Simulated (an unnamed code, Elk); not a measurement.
## Code against code: LiAg (Pm-3m)

```
CELL_PARAMETERS angstrom
3.16800 0.00000 0.00000
0.00000 3.16800 0.00000
0.00000 0.00000 3.16800
ATOMIC_POSITIONS crystal
Li 0.00000 0.00000 0.00000
Ag 0.50000 0.50000 0.50000
```

Cell and positions are as listed in the database, not relaxed. Both programs use LDA, scalar-relativistic bands, a 8×8×8 mesh for the density and a 16×16×16 mesh for the levels. Elk 11.2.3 with local patches: APW+lo, RKmax 7.5, extra and conduction local orbitals on the fine mesh. The unnamed code: LAPW with a basis error target of 1 meV/atom.

**Question.** How do the interband spectra along x compare, as means of ε₂ over windows of 3 eV (independent particles; Gaussian lines of σ = 0.15 eV in the unnamed code, Lorentzian lines of half width 0.14 eV in Elk)?

**Answer.** 

```csv
window (eV),Elk,unnamed code,unnamed code/Elk
3 to 6,2.16,2.09,0.97
6 to 9,1.34,1.32,0.98
9 to 12,1.21,1.22,1.00
12 to 15,1.06,1.05,0.99
15 to 18,1.09,1.11,1.02
18 to 21,0.83,0.84,1.01
21 to 24,0.48,0.46,0.97
```

Lorentzian tails move some weight between windows, most of all next to a gap or a strong peak.

**Question.** And the Drude plasma energy along x?

**Answer.** Elk's sum at the mesh points (smearing 0.14 eV) gives 7.16 eV, the unnamed code's at the mesh points (smearing 0.027 eV) 7.49 eV, and a sum over the unnamed code's slopes with each state quadratic over its cell 7.03 eV. Sums at mesh points hang on mesh and smearing, so their spread is mostly sampling and not basis.

Keep in mind: filled d bands lie too high at this level, so their transitions start too early; these sums move with the mesh, by several per cent and more for small sheets.

Wall-clock times with 2 atoms in the input: LDA band structure in the unnamed code, 27 s on one thread of Intel Xeon 6975P-C (Granite Rapids). The hosts were shared with other jobs. The unnamed code was a development build.
